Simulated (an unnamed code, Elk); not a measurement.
Files that Elk wrote for YN, in atomic units. Method: DFT, PBE, all-electron APW+lo, Dirac cores, scalar-relativistic bands in Elk 11.2.3 with local patches.

```xyz
2
Lattice="0.0000 2.4385 2.4385 2.4385 0.0000 2.4385 2.4385 2.4385 0.0000" Properties=species:S:1:pos:R:3 pbc="T T T"
Y     0.0000    0.0000    0.0000
N     2.4385    2.4385    2.4385
```

The cell is COD entry 9008768, as deposited and not checked against the literature; nothing was relaxed.

Settings: a Γ-centred 10×10×10 k mesh, Fermi–Dirac smearing of 0.0272 eV, R·Kmax = 8 on the mean sphere radius, lmax = 10, no spin polarisation; the unnamed code's LAPW agrees with Elk's plain run of this crystal within 0.15 eV in the gap (where the two part, Elk's levels and gaps are left out).

LINENGY.OUT

```
Species : 1 (Y), atom : 1
 APW functions :
  l = 0, energy derivative = 0 :   0.1500000000    
  l = 1, energy derivative = 0 :   0.1500000000    
  l = 2, energy derivative = 0 :   0.1500000000    
  l = 3, energy derivative = 0 :   0.1500000000    
  l = 4, energy derivative = 0 :   0.1500000000    
  l = 5, energy derivative = 0 :   0.1500000000    
  l = 6, energy derivative = 0 :   0.1500000000    
  l = 7, energy derivative = 0 :   0.1500000000    
  l = 8, energy derivative = 0 :   0.1500000000    
  l = 9, energy derivative = 0 :   0.1500000000    
  l = 10, energy derivative = 0 :   0.1500000000    
 local-orbital functions :
  l.o. = 1, l = 0, energy derivative = 0 :   0.1500000000    
  l.o. = 1, l = 0, energy derivative = 1 :   0.1500000000    
  l.o. = 2, l = 1, energy derivative = 0 :   0.1500000000    
  l.o. = 2, l = 1, energy derivative = 1 :   0.1500000000    
  l.o. = 3, l = 2, energy derivative = 0 :   0.1500000000    
  l.o. = 3, l = 2, energy derivative = 1 :   0.1500000000    
  l.o. = 4, l = 0, energy derivative = 0 :   0.1500000000    
  l.o. = 4, l = 0, energy derivative = 0 :   -1.162928762    
  l.o. = 5, l = 1, energy derivative = 0 :   0.1500000000    
  l.o. = 5, l = 1, energy derivative = 0 :  -0.4095574475    
Species : 2 (N), atom : 1
 APW functions :
  l = 0, energy derivative = 0 :   0.1500000000    
  l = 1, energy derivative = 0 :   0.1500000000    
  l = 2, energy derivative = 0 :   0.1500000000    
  l = 3, energy derivative = 0 :   0.1500000000    
  l = 4, energy derivative = 0 :   0.1500000000    
  l = 5, energy derivative = 0 :   0.1500000000    
  l = 6, energy derivative = 0 :   0.1500000000    
  l = 7, energy derivative = 0 :   0.1500000000    
  l = 8, energy derivative = 0 :   0.1500000000    
  l = 9, energy derivative = 0 :   0.1500000000    
  l = 10, energy derivative = 0 :   0.1500000000    
 local-orbital functions :
  l.o. = 1, l = 0, energy derivative = 0 :   0.1500000000    
  l.o. = 1, l = 0, energy derivative = 1 :   0.1500000000    
  l.o. = 2, l = 1, energy derivative = 0 :   0.1500000000    
  l.o. = 2, l = 1, energy derivative = 1 :   0.1500000000    
  l.o. = 3, l = 0, energy derivative = 0 :   0.1500000000    
  l.o. = 3, l = 0, energy derivative = 0 :   0.1625525041    
  l.o. = 4, l = 1, energy derivative = 0 :   0.1500000000    
  l.o. = 4, l = 1, energy derivative = 1 :   0.1500000000    
  l.o. = 4, l = 1, energy derivative = 2 :   0.1500000000
```

EVALCORE.OUT

```
Species :    1 (Y), atom :    1
 n =  1, l =  0, k =  1 :   -619.0025863    
 n =  2, l =  0, k =  1 :   -84.29082085    
 n =  2, l =  1, k =  1 :   -76.88865930    
 n =  2, l =  1, k =  2 :   -74.06807347    
 n =  3, l =  0, k =  1 :   -12.94756695    
 n =  3, l =  1, k =  1 :   -10.22516612    
 n =  3, l =  1, k =  2 :   -9.784330436    
 n =  3, l =  2, k =  2 :   -4.995615458    
 n =  3, l =  2, k =  3 :   -4.916800103    
Species :    2 (N), atom :    1
 n =  1, l =  0, k =  1 :   -13.44605744
```

(1) The reference level, the valence-band top, lies at 0.32630 Ha. How far below it, in eV, is the 3d5/2 level of the first atom?

Answers

(1) 142.67 eV.

Wall times with 2 atoms in the input: unnamed code, 7.8 s, on one thread (processor not recorded). Time covers all that its run computed. The unnamed code was a development build.
